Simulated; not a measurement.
**CaMg: distorted cells**

These are results of DFT PBEsol, scalar-relativistic, plane waves, PAW, not measurements.

Cutoff 420 eV; k points 15×15×8 on the computed 2-atom cell (Γ-centred); Gaussian smearing, width 0.10 eV; no spin polarisation.

Reference cell:

```yaml
crystal:
  lattice:
    - [3.66812, 0.00000, 0.00000]
    - [-1.83406, 3.17668, 0.00000]
    - [0.00000, 0.00000, 5.62230]
  atoms:
    - { symbol: Ca, position: [0.00000, 0.00000, 0.50000] }
    - { symbol: Mg, position: [0.66667, 0.33333, 0.00000] }
```

Each variant moves atoms of this cell by the vectors given, if any (Å), and then applies a symmetric strain (tensor components, Cartesian axes). The reference cell isn't relaxed at this level. Energies are per atom at zero smearing, counted from the lowest variant. Pressure is positive in compression.

1. strain (xx yy zz yz xz xy, %) 3.08 3.08 1.58 0.00 0.00 0.00
2. strain (xx yy zz yz xz xy, %) 5.44 5.44 -0.56 0.00 0.00 0.00
3. strain (xx yy zz yz xz xy, %) 1.94 1.94 -4.06 0.00 0.00 0.00
4. strain (xx yy zz yz xz xy, %) 1.06 1.24 7.15 0.00 0.00 0.15; moves: Ca1 (-0.052, 0.030, 0.000); Mg2 (0.052, -0.030, 0.000)
5. strain (xx yy zz yz xz xy, %) -4.32 -4.32 1.68 0.00 0.00 0.00; moves: Ca1 (0.000, 0.000, 0.030); Mg2 (0.000, 0.000, -0.030)
6. strain (xx yy zz yz xz xy, %) 1.32 1.32 2.82 0.00 0.00 0.00

```tsv
variant	ΔE (meV/atom)	P (GPa)	largest force (eV/Å)	gap on mesh (eV)	space group
1	18.8	-2.02	0.00	0	P-6m2
2	?	?	?	?	?
3	?	?	?	?	?
4	44.5	-2.35	0.06	0	Amm2
5	10.9	0.79	0.12	0	P3m1
6	12.9	-1.74	0.00	0	P-6m2
```

**Question.** Give the withheld rows.

**Answer.**
| variant | ΔE (meV/atom) | P (GPa) | largest force (eV/Å) | gap on mesh (eV) | space group |
| --- | --- | --- | --- | --- | --- |
| 2 | 30.8 | -2.24 | 0.00 | 0 | P-6m2 |
| 3 | 0.0 | -0.38 | 0.00 | 0 | P-6m2 |

Time and hardware: 6 timed runs behind this (PBEsol single point; inputs of 2 atoms) took 5.9 to 33 s of wall time each (median 6.1 s), on one thread (processor not recorded). The program was a development build.
